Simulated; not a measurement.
YNi2B2C:

```
CELL_PARAMETERS angstrom
-1.77439 1.77439 5.18626
1.77439 -1.77439 5.18626
1.77439 1.77439 -5.18626
ATOMIC_POSITIONS crystal
Y 0.50000 0.50000 0.00000
Ni 0.25000 0.75000 0.50000
Ni 0.75000 0.25000 0.50000
C 0.00000 0.00000 0.00000
B 0.85610 0.85610 0.00000
B 0.14390 0.14390 0.00000
```

The cell is a database's computed one.

Base run:

| Item | Value |
| --- | --- |
| Program | unnamed code |
| Functional | PBE |
| Potentials or basis | built-in PAW |
| Cutoff | 420 eV (not typed: the program's choice for these potentials) |
| k mesh | 9 × 9 × 9 |
| Occupations | fermi-dirac, width 0.05 eV |
| Spin | collinear spin, ferromagnetic start |
| Starting moments | [0.0, 1.25, 1.25, 0.0, 0.0, 0.0] μB |
| Fixed moment | 2.5 μB |

Its results: pressure 3.5 GPa; site moments Y +0.14; Ni +0.66; C +0.09; B +0.05 μB; largest force 0.872 eV/Å.

Question: The run is repeated on the same cell with these changes: fixed moment from 2.5 μB to 3 μB; moments at the start from [0.0, 1.25, 1.25, 0.0, 0.0, 0.0] to [0.0, 1.5, 1.5, 0.0, 0.0, 0.0]. What comes out?

Answer: Pressure 4.6 GPa; site moments Y +0.17; Ni +0.78; C +0.11; B +0.06 μB; largest force 1.030 eV/Å.

Caveats: the total moment is fixed, so each spin has its own Fermi level; the thresholds are loose for stress; forces of over 1 eV/Å show positions far from the minimum, so gaps and moduli don't describe the material at rest (some runs).

Run times: of two timed runs behind this (PBE single point; inputs of 6 atoms), the shorter needed 20 s of wall time and the longer 23 s, on 2 threads of Intel Xeon Platinum 8259CL (Skylake/Cascade Lake). Launch command: `dft run input.yaml --threads 2 --pin off --max-ram 5632MiB --backend cpu --events-out ev --progress --plain --runs-dir out`. The hosts were shared, and the program was a development build.
